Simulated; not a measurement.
# Ge (diamond type): how the settings move a single-point run

Question: which choices in the input matter for Ge (diamond type)?

Method: reference: DFT, PBE, PAW with the program's default frozen-core files, scalar-relativistic.

## Step 1: The starting structure

It takes space group Fd-3m (No. 227, cubic). Conventional cell: a = 5.761 Å, b = 5.761 Å, c = 5.761 Å, α = 90.00°, β = 90.00°, γ = 90.00°. Ge (site symmetry -43m) has 4 Ge at 2.49 Å as nearest neighbours.

As a file:

```cif
data_structure
_symmetry_space_group_name_H-M 'Fd-3m:1'
_symmetry_Int_Tables_number 227
_cell_length_a 5.7614
_cell_length_b 5.7614
_cell_length_c 5.7614
_cell_angle_alpha 90.000
_cell_angle_beta 90.000
_cell_angle_gamma 90.000
_cell_volume 191.24
loop_
_atom_site_label
_atom_site_type_symbol
_atom_site_symmetry_multiplicity
_atom_site_Wyckoff_symbol
_atom_site_fract_x
_atom_site_fract_y
_atom_site_fract_z
_atom_site_occupancy
Ge1 Ge 8 b 0.00000 0.00000 0.50000 1
```

## Step 2: Reference

The input, input.yaml:

```yaml
crystal:
  lattice:
    - [0.0, 2.8807016401, 2.8807016401]
    - [2.8807016401, 0.0, 2.8807016401]
    - [2.8807016401, 2.8807016401, 0.0]
  atoms:
    - { symbol: Ge, position: [0.0, 0.0, 0.0] }
    - { symbol: Ge, position: [0.25, 0.25, 0.25] }
kpoints:
  mp_grid: { grid: [11, 11, 11] }
  band_path:
    path:
      - [0.0, 0.0, 0.0]
      - [0.5, 0.0, 0.5]
      - [0.625, 0.25, 0.625]
      - [0.375, 0.375, 0.75]
      - [0.0, 0.0, 0.0]
      - [0.5, 0.5, 0.5]
      - [0.5, 0.25, 0.75]
      - [0.5, 0.0, 0.5]
    npoints: 14
scf:
  occupations: { method: fermi_dirac, width: 0.05 }
hamiltonian:
  xc: pbe
  pseudopotentials: { kind: paw }
output:
  forces: true
  stress: true
  eigenvalues: true
  efg: { contact_densities: true }
  populations: true
  bader: true
  dos: { projected: true, de: 0.2, e_range: [-14, 8] }
  write_density: true
  write_potential: true
  elf: true
  volumetric_format: npy
```

On the command line:

```console
$ dft run input.yaml --threads 1 --pin off --max-ram 2048MiB --backend cpu --events-out ev --progress --plain --runs-dir out
```

## Step 3: Variant: occupations.method tetrahedron, xc_grid 3, width left out

Edit input.yaml of step 2 so:

```diff
@@ -22,3 +22,3 @@
 scf:
-  occupations: { method: fermi_dirac, width: 0.05 }
+  occupations: { method: tetrahedron }
 hamiltonian:
@@ -32,7 +32,3 @@
   populations: true
-  bader: true
-  dos: { projected: true, de: 0.2, e_range: [-14, 8] }
-  write_density: true
-  write_potential: true
-  elf: true
-  volumetric_format: npy
+basis:
+  xc_grid: 3
```

**Question.** What will these runs give? Wanted: for each run, ending; energy change; pressure; gap; force.

As calculated:

| run | ending | energy change | pressure (GPa) | gap (eV) | force (eV/Å) | cycles | time |
| --- | --- | --- | --- | --- | --- | --- | --- |
| reference | converged | 0 | 0.0 | 0.00 | 0.00 | 6 | 30 s |
| 1: occupations.method tetrahedron, xc_grid 3, width left out | converged | 0.0 meV/atom (σ→0) | 0.0 | 0.00 | 0.00 | 7 | 3.9 s |

Times don't compare one to one where runs were asked for different outputs or read a saved state (see the inputs); cycles may leave out searches for a lower state.

Residual by cycle in the longest SCF loop of each run; runs are numbered as in the table. The quantity is the density residual dr2, in eV.

| cycle | reference | run 1 |
| --- | --- | --- |
| 1 | 0.00149 | 0.00158 |
| 2 | 3.3e-4 | 8.0e-4 |
| 3 | 3.2e-5 | 3.2e-4 |
| 4 | 3.1e-6 | 3.8e-5 |
| 5 | 1.7e-7 | 1.8e-6 |
| 6 | 5.8e-9 | 2.0e-7 |
| 7 | - | 3.6e-8 |

What this shows: Changing the smearing and numerical grids leaves the energy as it was (0.0 meV/atom).

**Sources of the measured values.**

The values are for bulk germanium in the cubic diamond structure (Fd-3m); all but the Raman line are taken from reference works and serve as general guides rather than fine tests. The room-temperature lattice constant is 0.5658 nm [5] and the density at 298 K is 5.3234 g/cm³ [6]; the two agree to within 0.1%. At room temperature the linear thermal expansion coefficient is 5.8 × 10⁻⁶ /K and the specific heat is 0.31 J/(g K) [7]. The room-temperature elastic constants are C11 = 1.289, C12 = 0.483 and C44 = 0.671, in units of 10¹² dyn/cm² [3]. Coherent inelastic neutron scattering at room temperature puts the zone-centre optical phonon at 9.02 ± 0.02 THz [1]. Micro-Raman scattering with 488 nm excitation gives 301 cm⁻¹ for the same mode in a bulk reference sample [8], which agrees within the neutron uncertainty. At X the neutron frequencies are 2.38 ± 0.02 THz (TA), 7.14 ± 0.02 THz (the degenerate LA/LO mode) and 8.17 ± 0.03 THz (TO) [1]. At L they are 1.87 ± 0.02 THz (TA), 6.63 ± 0.04 THz (LA), 7.27 ± 0.02 THz (the optical mode of L1 symmetry) and 8.55 ± 0.03 THz (TO) [1].

The fundamental gap is indirect, from Γ8 to L6, and magnetotransmission at 1.5 K gives 0.744 ± 0.001 eV [4]. The 1S indirect exciton, measured at 2.1 and 5.1 K, lies at 0.74046 ± 0.00003 eV [4], lower by the exciton binding energy of roughly 4 meV, so it is not itself the band gap. The direct gap at Γ, from magnetoabsorption, is 0.898 ± 0.001 eV at 1.5 K and 0.805 ± 0.001 eV at 293 K [4], a fall of 0.093 eV on warming. Electroreflectance at 10 K gives a valence-band spin-orbit splitting of 0.297 eV [4]. A static calculation without spin-orbit coupling misses the rise of the valence-band top by a third of this splitting, about 0.1 eV, as well as the zero-point lowering of the gaps, and both omissions make its gaps larger. The pressure coefficients are 5 × 10⁻⁶ eV cm²/kgf for the indirect gap and 12 × 10⁻⁶ eV cm²/kgf for the direct gap [9], or about 0.05 and 0.12 eV/GPa. The static dielectric constant at room temperature is 16.0 [7].

Cyclotron and magnetophonon resonance over 30–100 K give electron masses at the L minimum of 0.0807 ± 0.0008 m0 (transverse) and 1.57 ± 0.03 m0 (longitudinal) [2]. At 30 K the electron mass at Γ is 0.0380 ± 0.0005 m0 from piezomagnetoreflectance, and the split-off hole mass is 0.095 ± 0.007 m0 from piezomagnetoabsorption [2]. Cyclotron resonance at 4 K, with the field along [100], [110] and [111] in turn, gives heavy-hole masses of 0.284 ± 0.001, 0.352 ± 0.004 and 0.376 ± 0.001 m0, and light-hole masses of 0.0438 ± 0.0003, 0.0430 ± 0.0003 and 0.0426 ± 0.0002 m0 [2]. These hole masses describe orbits around the field direction, not the band curvature along it.

Sources

[1] a printed reference work, on heat capacities and phonon frequencies of group IV semiconductors
[2] a printed reference work, on effective masses and transport in group IV semiconductors
[3] a printed reference work, on silicon and semiconductor properties for mechanical sensors
[4] a printed reference work, on band gaps and excitons of Group IV semiconductors
[5] a printed reference work, on introduction to compound semiconductors and their properties
[6] a printed reference work, on unit conversions and silicon and germanium properties
[7] a printed reference work, on semiconductor property tables for germanium, silicon, gallium arsenide
[8] "Defect-free high Sn-content GeSn on insulator grown by rapid melting growth" (2016, doi:10.1038/srep38386)
[9] a printed reference work, on pressure dependence of semiconductor energy gaps

Of two timed runs behind this (inputs of 2 atoms), the shorter took 3.9 s of wall time and the longer 30 s, on one thread of AMD EPYC 7R13 (Zen 3). The hosts were shared, and the program was a development build.
